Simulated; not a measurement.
V2O5: gradients before and after relaxing the atoms

Start: an entry of the Crystallography Open Database (COD), taken as it stands.

```cif
data_structure
_symmetry_space_group_name_H-M 'P 1'
_symmetry_Int_Tables_number 1
_cell_length_a 3.5450
_cell_length_b 11.4980
_cell_length_c 4.3450
_cell_angle_alpha 90.000
_cell_angle_beta 90.000
_cell_angle_gamma 90.000
_cell_volume 177.10
loop_
_atom_site_label
_atom_site_type_symbol
_atom_site_fract_x
_atom_site_fract_y
_atom_site_fract_z
_atom_site_occupancy
V1 V 0.00000 0.14840 0.89170 1
V2 V 0.00000 0.85160 0.89170 1
V3 V 0.50000 0.64840 0.10830 1
V4 V 0.50000 0.35160 0.10830 1
O5 O 0.00000 0.31450 0.00900 1
O6 O 0.00000 0.68550 0.00900 1
O7 O 0.50000 0.81450 0.99100 1
O8 O 0.50000 0.18550 0.99100 1
O9 O 0.00000 0.00000 0.98300 1
O10 O 0.50000 0.50000 0.01700 1
O11 O 0.00000 0.14810 0.53960 1
O12 O 0.00000 0.85190 0.53960 1
O13 O 0.50000 0.64810 0.46040 1
O14 O 0.50000 0.35190 0.46040 1
```

Sites (sets of like atoms) are named by element and the number of their first atom in this list.

Level of theory: DFT, PBE, plane waves and PAW, scalar-relativistic, 420 eV cutoff, Γ-centred 6×2×5 k-points, Fermi–Dirac smearing 0.02 eV.

The largest force at the start is 3.2 eV/Å. Relaxing the ions at fixed cell moves them by 0.093 Å at most (atom 14, O) and 0.064 Å rms.

```
site  atom  moved (Å)         first shell before          first shell after  V_zz before (10²¹ V/m²)  η before
   V     1      0.031         5 O at 1.53–1.98 Å         5 O at 1.58–2.03 Å                    -1.54      0.78
  O5     5      0.056         3 V at 1.87–1.98 Å         3 V at 1.87–2.03 Å                    -5.19      0.73
  O9     9      0.056  2 V at 1.75 Å, angle 154°  2 V at 1.77 Å, angle 148°                    -6.42      0.20
 O11    11      0.093              1 V at 1.53 Å              1 V at 1.58 Å                    -1.46      1.00
```

(1) How do the gradients change?

Results:

(1) 

```tsv
site	atom	V_zz after	η after	change of V_zz
V	1	0.70	0.92	+2.24
O5	5	-4.97	0.71	+0.22
O9	9	-5.93	0.01	+0.49
O11	11	-1.20	0.62	+0.26
```

The largest change of V_zz is on V, from -1.54 to 0.70. In per cent, |V_zz| changes by -18 to -4 on O (all sites that start above 0.5, bar those whose gradient vanishes or changes sign or whose main axis turns by over 40°). Where |V_zz| stays above 0.1 and the axes keep their order, η moves most on O11, from 1.00 to 0.62. On V V_xx and V_yy change places (or their axes turn by over 50°), so the two values of η hide a larger change. V_zz changes sign on V (axis turned by 29°). Forces this large mark an entry whose positions are poorly determined or wrongly transcribed.

The database entry as given showed forces above 3 eV/Å or a pressure above 30 GPa, though relaxing it moves no atom far.

Time and hardware: of two timed runs behind this (inputs of 14 atoms), the shorter took 18 s of wall time and the longer 51 s, on one thread of Intel Xeon Platinum 8488C (Sapphire Rapids). Launch command: `dft run input.yaml --threads 1 --pin off --max-ram 2560MiB --backend cpu --events-out ev --progress --plain --runs-dir out`. The hosts were shared, so the times are rough. The program was a development build.
